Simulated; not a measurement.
## SiS₂: a jump of H

All numbers below come from DFT PBE, scalar-relativistic, plane waves, PAW. (420 eV cutoff, 2×2×2 k-mesh, shifted by half a step, Gaussian smearing of 0.02 eV, no spin polarisation)

Host crystal, relaxed:

```
CELL_PARAMETERS angstrom
-2.82232 2.82232 4.36416
2.82232 -2.82232 4.36416
2.82232 2.82232 -4.36416
ATOMIC_POSITIONS crystal
Si 0.00000 0.00000 0.00000
Si 0.75000 0.25000 0.50000
S 0.37500 0.33904 0.46404
S 0.66096 0.12500 0.03596
S 0.87500 0.91096 0.53596
S 0.08904 0.62500 0.96404
```

In a supercell of 24 host sites with charge -1, interstitial H hops to an equivalent place, moving 0.95 Å between the relaxed ends. Climbing-image nudged elastic band at fixed cell with images 0 (start) to 4 (end), the path measured over all atoms, converged to 0.05 eV/Å; the order of the saddle wasn't checked, and the small cell leaves errors of about a tenth of an eV. Zero-point motion and tunnelling, which matter for H, are left out.

Supercell rows in host cell vectors: -1 1 0; -1 -1 -2; -1 -1 0. H was set at (0.250, 0.042, 0.542) of the host cell.

At the relaxed start H has 1 Si at 1.50 Å, 1 S at 2.49 Å, 1 S at 2.57 Å, 1 S at 2.60 Å, 1 Si at 2.72 Å, 1 S at 2.73 Å, 1 S at 2.96 Å.

(1) How high is the barrier, and where does the atom pass?

Results:

(1) 0.18 eV at image 2, where H has 2 Si at 1.72 Å, 2 S at 2.47 Å, 1 S at 2.52 Å, 2 S at 2.73 Å.

Cost: 1 run of about 6.5 core-minutes, on Intel Xeon Platinum 8259CL (Skylake/Cascade Lake) (shared hosts).